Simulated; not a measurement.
## KI (P6_3/mmc) under strain

A 4-atom cell of KI (P6_3/mmc) from a materials database, relaxed with r2SCAN. Space group P6_3/mmc (No. 194), hexagonal; conventional cell a = 4.899 Å, c = 8.591 Å, 44.65 Å³ an atom. K is surrounded by 6 I at 3.55 Å; I is surrounded by 6 K at 3.55 Å.

The axes x, y and z are those of this cell:
```yaml
crystal:
  lattice:
    - [2.44984, -4.24281, 0.00000]
    - [2.44984, 4.24281, 0.00000]
    - [0.00000, 0.00000, 8.59082]
  atoms:
    - { symbol: K, position: [0.50000, 0.50000, 0.50000] }
    - { symbol: K, position: [0.50000, 0.50000, 0.00000] }
    - { symbol: I, position: [0.83340, 0.16660, 0.25000] }
    - { symbol: I, position: [0.16660, 0.83340, 0.75000] }
```

Unstrained: PBE gives a direct gap of 3.858 eV at Γ. r2SCAN gives a direct gap of 4.496 eV at Γ. HSE06 gives a direct gap of 4.850 eV at Γ. Meshes: PBE 6×6×4, r2SCAN 6×6×4, HSE06 6×6×2. Strains are changes of length per length, and xy shears are angles. After each strain the atoms were relaxed again with r2SCAN in this cell and within any symmetry left, so distortions that break it or need a larger cell weren't tested; points keep the names that they have in the unstrained zone. The values are computed, spin-unpolarised, and not measurements.

Changes of the least gap in eV (an overlap counts as a negative gap):

| strain | volume change (%) | space group | PBE | r2SCAN | HSE06 | energy rise, r2SCAN (meV/atom) |
| --- | --- | --- | --- | --- | --- | --- |
| epitaxial -4.81 % in the xy plane, free normal strain +3.62 % | -6.1 | P6_3/mmc | -0.106 | -0.132 | -0.108 | 15.7 |
| uniaxial -3.49 % along z | -3.5 | P6_3/mmc | +0.141 | +0.155 | +0.152 | 4.1 |
| isotropic -5.48 % on every length | -15.6 | P6_3/mmc | +0.418 | +0.453 | +0.452 | 59.4 |
| xy shear, engineering strain (angle) -3.66 % | 0.0 | P2_1/m | -0.048 | -0.051 | -0.050 | 0.8 |

Epitaxial -4.81 % in the xy plane, free normal strain +3.62 %. HSE06: the gap goes from 4.850 to 4.742 eV (-0.108 eV). Stress change with r2SCAN, compression positive: xx +1.18, yy +1.18, zz +0.01 GPa.

Uniaxial -3.49 % along z, other directions held. HSE06: the gap goes from 4.850 to 5.002 eV (+0.152 eV). Stress change with r2SCAN, compression positive: xx +0.34, yy +0.34, zz +0.86 GPa.

Isotropic -5.48 % on every length. HSE06: the gap goes from 4.850 to 5.302 eV (+0.452 eV). Stress change with r2SCAN, compression positive: xx +3.09, yy +3.09, zz +3.40 GPa. For HSE06, dE_g/d ln V = -2.7 eV over this step.

Xy shear, engineering strain (angle) -3.66 %. HSE06: the gap goes from 4.850 to 4.800 eV (-0.050 eV). Stress change with r2SCAN, compression positive: xx -0.01, yy +0.01, zz 0.00, xy +0.16 GPa.

No spin-orbit coupling is included; it can move band edges with weight on the heavy atoms by tenths of an eV.

The meshes of the hybrids are coarse, so their gaps aren't converged to the digits shown.

Wall time of the runs with 4 atoms in the input: PBE single point (5 runs), 3 to 4.6 s each; r2SCAN single point (5 runs), 5.4 to 9.3 s each; HSE06 single point (5 runs), 74 s to 2.6 min each. They ran on 4 threads of Arm Neoverse V2. Launch command: `dft run input.yaml --threads 4 --pin off --max-ram 4608MiB --backend cpu --events-out ev --progress --plain --runs-dir out`. Each time covers all that its run computed. The hosts were shared, so the times are rough. The program was a development build.
